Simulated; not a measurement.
BaAlGe:

```
Ba Ge Al
1.0
     4.35262    0.00000    0.00000
    -2.17631    3.76948    0.00000
     0.00000    0.00000    5.22777
Ba Ge Al
1 1 1
Direct
  0.00000 0.00000 0.00000
  0.33333 0.66667 0.50000
  0.66667 0.33333 0.50000
```

The cell comes from a database or a generator and needn't be the stable form of this composition.

```yaml
Program: an electronic-structure code
Task: single point
Functional: PBE
Potentials_or_basis: built-in PAW
Cutoff: "420 eV (not typed: the program's choice for these potentials)"
k_mesh: 7 × 7 × 5
Occupations: fermi-dirac, width 0.05 eV
Spin: no spin polarisation
```

On this cell: pressure 0.3 GPa; largest force under 0.003 eV/Å; band gap on the k mesh none (metal or under the smearing width).

The same run follows on a disturbed copy (atoms moved at random, drawn with an rms of 0.05 Å):

```
Ba Ge Al
1.0
     4.35262    0.00000    0.00000
    -2.17631    3.76948    0.00000
     0.00000    0.00000    5.22777
Ba Ge Al
1 1 1
Direct
  0.99266 0.00124 0.99767
  0.32821 0.67248 0.49894
  0.68547 0.33365 0.50780
```

Question: What does the disturbed cell give?

Answer: The energy (extrapolated to zero smearing) moves by +20.5 meV/atom; pressure 0.6 GPa; largest force 1.003 eV/Å; band gap on the k mesh none (metal or under the smearing width).

Forces in eV/Å, atoms in the order of the input:
```
Ba   0.144  0.003  0.101
Ge   0.856 -0.061 -0.046
Al  -1.000  0.058 -0.055
```

Stress tensor (GPa, compression positive):
```
 0.94  1.05 -0.01
 1.05  1.13  0.00
-0.01  0.00 -0.33
```

Of two timed runs behind this (PBE single point; inputs of 3 atoms), the shorter took 1.7 s of wall time and the longer 7.4 s, on 2 threads of AMD EPYC 7B13 (Zen 3). Launch command: `dft run input.yaml --threads 2 --pin off --max-ram 5120MiB --backend cpu --events-out ev --progress --plain --runs-dir out`. The hosts were shared, and the program was a development build.
